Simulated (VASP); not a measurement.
A run of VASP 6.6.1 is set up as follows.

The input INCAR:

```
SYSTEM = Ti4S3
ALGO = Normal
DIPOL = 0.5 0.5 0.500
EDIFF = 1E-6
ENCUT = 520
GGA = PE
IDIPOL = 3
ISIF = 2
ISMEAR = 0
LASPH = .TRUE.
LCHARG = .TRUE.
LDIPOL = .TRUE.
LELF = .TRUE.
LREAL = .FALSE.
LVACPOTAV = .TRUE.
LVHAR = .TRUE.
LWAVE = .FALSE.
NELM = 60
PREC = Accurate
SIGMA = 0.05
```

The input KPOINTS:

```
k-points
0
G
  9 9 1
  0 0 0
```

File POSCAR:

```
Ti4S3
1.0
    3.2671707815      0.0000000000      0.0000000000
   -1.6335853907      2.8294528953      0.0000000000
    0.0000000000      0.0000000000     24.6511863300
Ti S
4 3
Direct
    0.6666666700      0.3333333400      0.3042449925
    0.6666666700      0.3333333400      0.4347483308
    0.6666666700      0.3333333400      0.5652516692
    0.6666666700      0.3333333400      0.6957550075
    0.0000000000      0.0000000000      0.3694966617
    0.0000000000      0.0000000000      0.5000000000
    0.0000000000      0.0000000000      0.6305033383
```

Potentials or basis: VASP PAW PBE potentials, release 64 (Ti_sv, S).

Run with:

```bash
$ cat potpaw_PBE.64/Ti_sv/POTCAR potpaw_PBE.64/S/POTCAR > POTCAR
$ mpirun -np 1 vasp_std > vasp.out
```

**Question.** What does it give for the work function of the upper face?

**Answer.** 4.23 eV.

**Question.** Predict the work function of the lower face.

**Answer.** 4.23 eV.

**Question.** Estimate the band gap on the k mesh.

**Answer.** None (metal or under the smearing width).

**Question.** What does it give for the largest force?

**Answer.** 0.415 eV/Å.

Forces on the atoms (eV/Å):
```
Ti   0.000  0.000  0.415
Ti   0.000  0.000 -0.160
Ti   0.000  0.000  0.160
Ti   0.000  0.000 -0.415
S    0.000  0.000 -0.387
S    0.000  0.000  0.000
S    0.000  0.000  0.387
```

Run time: the VASP run behind this took 2.6 min of wall time on one MPI rank of Intel Xeon Platinum 8488C (Sapphire Rapids). The host was shared with other jobs.
